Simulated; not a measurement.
# LaCuSeO: the cell at several levels of theory

An exercise on one series of results from a longer session: the logs are not shown, and one member is left open.

The runs shown are made with an electronic-structure code. PAW datasets, plane waves, zero pressure. Spin-unpolarised throughout; all numbers are computed.

### The system as given

Space group P4/nmm (No. 129), tetragonal; conventional cell a = 4.067 Å, c = 8.797 Å, 18.19 Å³ an atom. Near La stand 4 O at 2.38 Å; near Cu stand 4 Se at 2.52 Å and 4 Cu at 2.88 Å; near Se stand 4 Cu at 2.52 Å; near O stand 4 La at 2.38 Å.

As a file:

```cif
data_structure
_symmetry_space_group_name_H-M 'P4/nmm:1'
_symmetry_Int_Tables_number 129
_cell_length_a 4.0671
_cell_length_b 4.0671
_cell_length_c 8.7975
_cell_angle_alpha 90.000
_cell_angle_beta 90.000
_cell_angle_gamma 90.000
_cell_volume 145.52
loop_
_atom_site_label
_atom_site_type_symbol
_atom_site_symmetry_multiplicity
_atom_site_Wyckoff_symbol
_atom_site_fract_x
_atom_site_fract_y
_atom_site_fract_z
_atom_site_occupancy
La1 La 2 c 0.50000 0.00000 0.13980 1
Cu1 Cu 2 b 0.50000 0.50000 0.50000 1
Se1 Se 2 c 0.50000 0.00000 0.66980 1
O1 O 2 a 0.50000 0.50000 0.00000 1
```

The first run:

input.yaml reads:

```yaml
crystal:
  lattice:
    - [4.06712, 0.0, 0.0]
    - [0.0, 4.06712, 0.0]
    - [0.0, 0.0, 8.7975]
  atoms:
    - { symbol: La, position: [0.5, 0.0, 0.1398] }
    - { symbol: La, position: [0.0, 0.5, 0.8602] }
    - { symbol: Cu, position: [0.5, 0.5, 0.5] }
    - { symbol: Cu, position: [0.0, 0.0, 0.5] }
    - { symbol: Se, position: [0.5, 0.0, 0.6698] }
    - { symbol: Se, position: [0.0, 0.5, 0.3302] }
    - { symbol: O, position: [0.5, 0.5, 0.0] }
    - { symbol: O, position: [0.0, 0.0, 0.0] }
kpoints:
  mp_grid: { grid: [6, 6, 4] }
hamiltonian:
  xc: pbe
scf:
  occupations: { method: fermi_dirac, width: 0.02 }
relax:
  f_tol: 0.005
  cell: {}
```

Launch:

```bash
dft run input.yaml --threads 4 --pin off --max-ram 7372MiB --backend cpu --events-out ev --progress --plain --runs-dir out
```

Steps of the session up to this table: Relaxation with PBE; r2SCAN: cell and atoms; Relaxation with PBEsol; Relaxing with LDA.

One of the session's tables, all rows but one given; the rest of the session is left out.

| level | a (Å) | c (Å) | volume (Å³/atom) |
| --- | --- | --- | --- |
| PBE | 4.075 | 8.849 | 18.371 |
| r2SCAN | 4.057 | 8.817 | 18.140 |
| PBEsol | 4.016 | 8.638 | 17.414 |
| LDA | ? | ? | ? |

Q: Estimate the row for LDA from the others.

The run gave: a (Å): 3.980; c (Å): 8.535; volume (Å³/atom): 16.896. In the column «a (Å)» it is the lowest.

The first relaxation changed the volume by +1.0 % from the start. The volume runs from LDA (least) to PBE (most), a spread of 8.7 %, or 2.8 % in length if all axes shared it alike.

Wall time of the runs with 8 atoms in the input: PBE relaxation, 37 s; PBEsol relaxation, 49 s; LDA relaxation, 59 s; r2SCAN relaxation, 70 s. They ran on 4 threads of Arm Neoverse V1. This isn't a like-for-like benchmark. The hosts were shared, so the times are rough. The program was a development build.
